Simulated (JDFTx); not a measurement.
Crystal: YSb.

```
Sb Y
1.0
     0.00000    3.09500    3.09500
     3.09500    0.00000    3.09500
     3.09500    3.09500    0.00000
Sb Y
1 1
Direct
  0.00000 0.00000 0.00000
  0.50000 0.50000 0.50000
```

- Program: JDFTx 1.7.0 (patched build)
- Task: single point
- Functional: PBEsol
- Potentials or basis: PseudoDojo-SR-PBEsol-0.4.1-standard with smoothed tails
- Cutoff: 1088 eV
- Density cutoff: 8708 eV
- k mesh: 8 × 8 × 8
- Occupations: fermi-dirac, width 0.05 eV
- Spin: no spin polarisation

On this cell: pressure -2.2 GPa; largest force zero by symmetry; band gap on the k mesh none (metal or under the smearing width).

The same run follows on a disturbed copy (atoms moved at random, drawn with an rms of 0.05 Å):

```
Sb Y
1.0
     0.00000    3.09500    3.09500
     3.09500    0.00000    3.09500
     3.09500    3.09500    0.00000
Sb Y
1 1
Direct
  0.99456 0.00094 0.99519
  0.50423 0.49907 0.50558
```

Task: What does the disturbed cell give?

Result: The energy (extrapolated to zero smearing) moves by +6.1 meV/atom; pressure -2.1 GPa; largest force 0.338 eV/Å; band gap on the k mesh none (metal or under the smearing width).

Forces on the atoms (eV/Å):
```
Sb   0.123  0.294  0.113
Y   -0.123 -0.294 -0.113
```

Stress tensor (GPa, compression positive):
```
-2.15 -0.05 -0.02
-0.05 -1.91 -0.04
-0.02 -0.04 -2.15
```

Of two timed runs behind this (PBEsol single point; inputs of 2 atoms), the shorter took 2.5 min of wall time and the longer 21 min, on one thread of Arm Neoverse V1. Launch command: `jdftx -c 1 -i YSb.in -o YSb.out`. The hosts were shared with other jobs.
